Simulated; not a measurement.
Two inputs for SbH3OF6

Cell: a Materials Project structure (computed, not necessarily an observed phase), atoms as given.

```cif
data_SbH3OF6
_symmetry_space_group_name_H-M 'I2_13'
_symmetry_Int_Tables_number 199
_cell_length_a 10.2270
_cell_length_b 10.2270
_cell_length_c 10.2270
_cell_angle_alpha 90.000
_cell_angle_beta 90.000
_cell_angle_gamma 90.000
loop_
_atom_site_label
_atom_site_type_symbol
_atom_site_symmetry_multiplicity
_atom_site_Wyckoff_symbol
_atom_site_fract_x
_atom_site_fract_y
_atom_site_fract_z
Sb Sb 8 a 0.7575 0.2575 0.2425
H H 24 c 0.5462 0.9431 0.4328
O O 8 a 0.0034 0.5034 0.9966
F21 F 24 c 0.8992 0.3586 0.3068
F33 F 24 c 0.6154 0.1446 0.1864
```

One atom of each set is listed; the run and its k-mesh use a cell of 44 atoms with edges of 8.86, 8.86, 8.86 Å.

Reference run. Level of theory: DFT, PBE, plane waves and PAW, scalar-relativistic, 420 eV cutoff, Γ-centred 3×3×3 k-points, Fermi–Dirac smearing 0.02 eV.

Q: The input is changed as follows: `total_charge`: not typed → -1; `scf.occupations.width`: 0.02 → not typed; `scf.occupations.method`: fermi_dirac → tetrahedron. What happens to V_zz (10²¹ V/m²) and η?

A: 

| site | V_zz reference | η reference | V_zz changed | η changed |
| --- | --- | --- | --- | --- |
| Sb | 1.48 | 0.00 | 1.32 | 0.00 |
| H | 2.93 | 0.16 | 2.91 | 0.16 |
| O | -16.47 | 0.00 | -16.37 | 0.00 |
| F21 | 17.32 | 0.04 | 15.78 | 0.05 |
| F33 | 16.88 | 0.08 | 15.61 | 0.08 |

The largest change of V_zz is on F21, from 17.32 to 15.78. In per cent, |V_zz| changes by -1 on H, -1 on O, -9 to -8 on F (all sites that start above 2). The changed cell holds a charge of -1 on a uniform background, so it isn't the neutral crystal. It has an odd number of electrons and no spin polarisation, so the extra carrier is shared by both spins and spread out, where a real one carries spin and can localise. At these positions the changed run has forces up to 0.8 eV/Å, so its atoms aren't at their own equilibrium. The gap no longer holds the Fermi energy in the changed run, so its gradients also hang on the k-mesh and the smearing. SCF iterations: 8 and 8. New warnings: band table not solved further, tetrahedron derivatives may miss energy slope.

On the reference run: Without spin–orbit coupling (the program notes it for Sb) the gradients can shift by some per cent, and by up to a factor of two, as the program warns. With these PAW files V_zz is typically within 2 to 3 % of all-electron values, but misses above 10 % occur on Sb.

Of two timed runs behind this (inputs of 44 atoms), the shorter took 63 s of wall time and the longer 88 s, on one thread of Arm Neoverse V1. Launch command: `dft run input.yaml --threads 1 --pin off --max-ram 2560MiB --backend cpu --events-out ev --progress --plain --runs-dir out`. The hosts were shared with other jobs. The program was a development build.
